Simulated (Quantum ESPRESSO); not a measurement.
A run of Quantum ESPRESSO 7.5:

File pw.in:

```
&CONTROL
  calculation = 'scf'
  prefix = 'pwscf'
  outdir = './tmp'
  pseudo_dir = './pseudo'
  tprnfor = .true.
  tstress = .true.
  disk_io = 'low'
/
&SYSTEM
  ibrav = 0
  nat = 2
  ntyp = 2
  ecutwfc = 45
  ecutrho = 360
  nbnd = 14
  occupations = 'smearing'
  smearing = 'fd'
  degauss = 0.00367493
/
&ELECTRONS
  conv_thr = 4d-10
  electron_maxstep = 120
  mixing_beta = 0.5
/
ATOMIC_SPECIES
Ba   137.3270 ba_pbesol_v1.uspp.F.UPF
O     15.9990 o_pbesol_v1.2.uspp.F.UPF
CELL_PARAMETERS angstrom
   0.0000000000    2.7500000000    2.7500000000
   2.7500000000    0.0000000000    2.7500000000
   2.7500000000    2.7500000000    0.0000000000
ATOMIC_POSITIONS crystal
Ba     0.0000000000    0.0000000000    0.0000000000
O      0.5000000000    0.5000000000    0.5000000000
K_POINTS automatic
4 4 4 1 1 1
```

Contents of scf2.in:

```
&CONTROL
  calculation = 'scf'
  prefix = 'pwscf'
  outdir = './tmp'
  pseudo_dir = './pseudo'
  tprnfor = .true.
  tstress = .true.
  disk_io = 'low'
/
&SYSTEM
  ibrav = 0
  nat = 2
  ntyp = 2
  ecutwfc = 45
  ecutrho = 360
  nbnd = 14
  occupations = 'fixed'
/
&ELECTRONS
  conv_thr = 1d-11
  electron_maxstep = 120
  mixing_beta = 0.5
  startingpot = 'file'
  startingwfc = 'file'
/
ATOMIC_SPECIES
Ba   137.3270 ba_pbesol_v1.uspp.F.UPF
O     15.9990 o_pbesol_v1.2.uspp.F.UPF
CELL_PARAMETERS angstrom
   0.0000000000    2.7500000000    2.7500000000
   2.7500000000    0.0000000000    2.7500000000
   2.7500000000    2.7500000000    0.0000000000
ATOMIC_POSITIONS crystal
Ba     0.0000000000    0.0000000000    0.0000000000
O      0.5000000000    0.5000000000    0.5000000000
K_POINTS automatic
4 4 4 1 1 1
```

eels.in

```
&LR_INPUT
  prefix = 'pwscf'
  outdir = './tmp'
  restart_step = 5000
  restart = .false.
/
&LR_CONTROL
  calculator = 'lanczos'
  approximation = 'RPA_with_CLFE'
  q1 = 0.2188380468
  q2 = 0.2188380468
  q3 = 0
  itermax = 600
/
```

Contents of spectrum.in:

```
&LR_INPUT
  prefix = 'pwscf'
  outdir = './tmp'
  eels = .true.
  itermax0 = 600
  itermax = 20000
  extrapolation = 'osc'
  epsil = 0.03
  units = 1
  start = 0
  end = 40
  increment = 0.2
/
```

The input spectrum_short.in:

```
&LR_INPUT
  prefix = 'pwscf'
  outdir = './tmp'
  eels = .true.
  itermax0 = 400
  itermax = 20000
  extrapolation = 'osc'
  epsil = 0.03
  units = 1
  start = 0
  end = 40
  increment = 0.2
/
```

Potentials or basis: GBRV 1.5 PBEsol.

Launch:

```bash
$ OMP_NUM_THREADS=1 pw.x -in pw.in > pw.out
$ OMP_NUM_THREADS=1 pw.x -in scf2.in > scf2.out
$ OMP_NUM_THREADS=1 turbo_eels.x -in eels.in > eels.out
$ OMP_NUM_THREADS=1 turbo_spectrum.x -in spectrum.in > spectrum.out
$ OMP_NUM_THREADS=1 turbo_spectrum.x -in spectrum_short.in > spectrum_short.out
```

Hardware: 1 thread of Arm Neoverse V2, with other jobs on the host.

Question: How long does it take, and how much memory?

Answer: Run time: 8.8 min on 1 thread of Arm Neoverse V2, with other jobs on the host, peak memory 0.3 GiB. Counts: scf iterations 18, k pools 1, bands 14, k points 10, g dense 32455.
